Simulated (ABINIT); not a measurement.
TiAu in ABINIT: the effect of functional

The system is TiAu.

```xyz
2
Lattice="2.9865 0.0000 0.0000 -1.4932 2.5864 0.0000 0.0000 0.0000 4.5540" Properties=species:S:1:pos:R:3 pbc="T T T"
Au    0.0000    1.7242    2.2770
Ti    0.0000    0.0000    0.0000
```

Measurements of this composition are mostly on another form, of space group No. 51.

Alike in all runs:

* Program: ABINIT 10.8.3 (patched build)
* Task: single point
* Potentials or basis: JTH PAW PBE v2.0
* Cutoff: 653 eV
* k mesh: 10 × 10 × 6
* Occupations: fermi-dirac, width 0.05 eV
* Spin: no spin polarisation

```tsv
functional	pressure (GPa)
LDA	-11.0
PBEsol	-7.0
RPBE	?
BLYP	5.7
AM05	-7.2
r2SCAN	-1.0
SCAN	-3.4
revPBE	1.5
PW91	-1.1
WC	-6.3
```

Problem. What does the run with functional RPBE give?

Solution. Pressure 2.4 GPa.

Caveats: the PAW data sets were made with another functional, which shifts forces and pressure a little.

Runs at the PBE level aren't shown here.

Timing: 10 timed runs behind this (inputs of 2 atoms) needed 80 s to 3.6 min of wall time each (median 89 s), on one thread of Arm Neoverse V1. The hosts were shared, so the times are rough.
